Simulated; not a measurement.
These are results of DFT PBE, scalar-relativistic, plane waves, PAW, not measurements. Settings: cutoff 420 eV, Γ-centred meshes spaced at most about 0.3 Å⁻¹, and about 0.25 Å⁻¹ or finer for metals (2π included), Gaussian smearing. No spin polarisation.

These are static total energies at zero pressure.

Question: Which of these relaxed structures of MgAu is the lowest in energy?
A.

Space group P6_3/mmc (No. 194). a = 4.661 Å, b = 4.661 Å, c = 5.436 Å, α = 90.00°, β = 90.00°, γ = 120.00°
```
atom  site  symmetry       x       y       z
  Mg    2d      -6m2  0.3333  0.6667  0.7500
  Au    2c      -6m2  0.3333  0.6667  0.2500
```

B.

Space group Pm-3m (No. 221). a = 3.306 Å, b = 3.306 Å, c = 3.306 Å, α = 90.00°, β = 90.00°, γ = 90.00°
| atom | site | symmetry | x | y | z |
| --- | --- | --- | --- | --- | --- |
| Mg | 1b | m-3m | 0.5000 | 0.5000 | 0.5000 |
| Au | 1a | m-3m | 0.0000 | 0.0000 | 0.0000 |

Answer: B. The other, A, lies 0.39 eV/atom higher. Forms: B caesium chloride type, Pm-3m; A P6_3/mmc. Counting all near atoms (those within 1.25 times the shortest distance at each site; a plus sign parts nearer from farther groups): B has Mg 8+6, Au 8+6; A has Mg 5, Au 5. Origin: A, invented; B, reached from a cell as deposited in COD, among other starts. Shaken at random and relaxed again, B came back.

Spin–orbit coupling, which can matter for Au, is left out. Cells without such a test can be saddle points. Some types were kept out of the candidates beforehand, so the set may lack a known form.
